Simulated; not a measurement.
## Be$_{2}$C (Fm-3m) on a mismatched substrate

```yaml
crystal:
  lattice:
    - [2.15538, 2.15538, 0.00000]
    - [-2.15538, 2.15538, 0.00000]
    - [0.00000, 2.15538, 2.15538]
  atoms:
    - { symbol: Be, position: [0.25000, 0.75000, 0.50000] }
    - { symbol: Be, position: [0.75000, 0.25000, 0.50000] }
    - { symbol: C, position: [0.00000, 0.00000, 0.00000] }
```

This cell was relaxed by PAW under PBEsol. A film on a (001) substrate is mimicked by stretching x and y by ε∥; the length along z and the atoms then relax by PAW (default files of the program, cutoff 420 eV, stress met within about 0.05 GPa). Stress and levels come from PBEsol, all-electron LAPW, scalar-relativistic; k mesh 10×10×10, fixed occupations, basis error target 0.5 meV/atom. Conduction levels are in eV over the valence top, at fixed fractional wave vectors.

```
ε∥ (%)  ε⊥ (%)  σ∥ (GPa, tension positive)  X ⊥ z  X ∥ z      Γ  L (oblique)  2nd valence level at Γ     3rd
  -2.0   0.148                      -12.69  0.928  1.236  4.016        4.808                   0.000  -0.196
  -1.0   0.069                       -6.01  1.004  1.154  4.066        4.905                   0.000  -0.094
  -0.5   0.032                       -2.85  1.041  1.115  4.090        4.945                   0.000  -0.046
   0.0   0.000                        0.19  1.076  1.076  4.114        4.978                   0.000   0.000
   0.5  -0.036                        3.12  1.067  0.993  4.014        4.898                  -0.045  -0.045
   1.0       ?                           ?      ?      ?      ?            ?                       ?       ?
   2.0  -0.110                       11.25  1.043  0.762  3.732        4.671                  -0.168  -0.168
```

The last two columns are counted from the highest valence level at Γ.

**Question.** How does the film contract along z, and how stiff is it in the plane?

**Answer.** Quadratic fits through the 6 rows shown have slopes dε⊥/dε∥ = -0.065 and dσ∥/dε∥ = 598.3 GPa at zero strain. Elasticity asks −2C12/C11 = -0.064 and C11 + C12 − 2C12²/C11 = 597.9 GPa, from PAW constants C11 = 580.7, C12 = 18.5 GPa. At the level of the σ∥ column the films keep up to 0.06 GPa along z against the unstrained cell, and the constants are scalar-relativistic PAW values, so part of the difference is the change of level.

**Question.** Which shear deformation potential b does the valence splitting give?

**Answer.** Without spin-orbit coupling the single level moves against the pair by 3b(ε⊥ − ε∥): -0.0461 eV at ε⊥ − ε∥ = 0.00532 and 0.0449 eV at -0.00536, so b = -2.84 eV.

**Question.** And the uniaxial potential of the lowest valleys?

**Answer.** The valley along z moves against those in the plane by Ξu(ε⊥ − ε∥): from 0.0743 to -0.0734 eV between the two smallest strains, so Ξu = 13.83 eV.

**Question.** Fill the row at ε∥ = 1.0 %.

**Answer.** The fits give ε⊥ = -0.061 % and σ∥ = 5.95 GPa. Computed: ε⊥ (%) = -0.068, σ∥ (GPa, tension positive) = 5.93, X ⊥ z = 1.058, X ∥ z = 0.913, Γ = 3.918, L (oblique) = 4.820, 2nd valence level at Γ = -0.088, 3rd = -0.088. The levels have a kink at zero strain, where another valence state takes the top, so one parabola doesn't fit them.

**Question.** What is the slope of the gap under small compression and under small tension?

**Answer.** dE_g/dε∥ is 72 meV per % on the compressed side and -166 on the stretched side, so the gap falls either way. The lowest conduction level lies at X ⊥ z under the strongest compression and at X ∥ z under the strongest tension.

Caveats: the frozen-core PAW files of the relaxations were fitted under PBE, their cores solved anew for this functional; semilocal gaps are low, and the spacing of valleys can be off by tenths of an eV; levels are read at fixed fractional k, so an edge that moves off these points is missed.

Time and hardware: 15 timed runs behind this (inputs of 3 atoms) took 2 to 8.5 s of wall time each (median 3.3 s), on one thread of Intel Xeon 6975P-C (Granite Rapids). For example: PBEsol relaxation (7 runs), 2 to 3.3 s each; PBEsol elastic-constant run, 8.5 s. Launch command: `dft run input.yaml --threads 1 --pin off --max-ram 3072MiB --backend cpu --events-out ev --progress --plain --runs-dir out`. Each time covers all that its run computed. The hosts were shared, and the program was a development build.
